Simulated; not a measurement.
³⁵Cl fingerprints of the forms of Na₄Al₃Si₃ClO₁₂

The numbers come from a DFT calculation (r2SCAN, plane waves and PAW, scalar-relativistic, 500 eV cutoff). Q(³⁵Cl) = -81.12 mb, I = 3/2. The cells come from the Materials Project (computed, not necessarily observed phases), with the atoms as given. Calculated pressures reach 3 GPa in size and forces 0.4 eV/Å in them. Spin–orbit coupling is left out.

(1) Rank the structures by their largest ³⁵Cl |C_Q|, smallest first.
A.
Na4Al3Si3ClO12
Space group C2 (No. 5); a = 12.7106, b = 8.9889, c = 8.9635 Å, β = 134.80°.

| site | Wyckoff | site symmetry | x | y | z |
| --- | --- | --- | --- | --- | --- |
| Na1 | 4c | 1 | 0.3241 | 0.6789 | 0.0066 |
| Na2 | 4c | 1 | 0.1818 | 0.8204 | 0.3549 |
| Al5 | 2b | 2 | 0.5000 | 0.7519 | 0.5000 |
| Al6 | 4c | 1 | 0.2515 | 0.0007 | 0.7559 |
| Si8 | 4c | 1 | 0.4953 | 0.9991 | 0.7440 |
| Si9 | 2b | 2 | 0.5000 | 0.2464 | 0.5000 |
| Cl | 2a | 2 | 0.5000 | 0.5008 | 0.0000 |
| O12 | 4c | 1 | 0.3502 | 0.6508 | 0.2843 |
| O13 | 4c | 1 | 0.3639 | 0.9400 | 0.0185 |
| O14 | 4c | 1 | 0.5553 | 0.1403 | 0.6968 |
| O15 | 4c | 1 | 0.6428 | 0.3439 | 0.5901 |
| O16 | 4c | 1 | 0.6403 | 0.0619 | 0.2894 |
| O17 | 4c | 1 | 0.4317 | 0.8644 | 0.5787 |
B.
Na4Al3Si3ClO12
Space group P-43n (No. 218); a = 8.8666 Å.

```csv
site,Wyckoff,site symmetry,x,y,z
Na,8e,.3.,0.3220,0.3220,0.6780
Al,6d,-4..,0.5000,0.7500,0.0000
Si,6c,-4..,0.5000,0.0000,0.2500
Cl,2a,23.,0.5000,0.5000,0.5000
O,24i,1,0.3612,0.0640,0.6490
```

## Answers

(1) B (0 MHz), A (0.204 MHz).

Run times: of two timed runs behind this (inputs of 23 to 46 atoms), the shorter took 3.2 min of wall time and the longer 3.8 min, on one thread of Arm Neoverse V1. Launch command: `dft run input.yaml --threads 1 --pin off --max-ram 2560MiB --backend cpu --events-out ev --progress --plain --runs-dir out`. The hosts were shared, so the times are rough. The program was a development build.
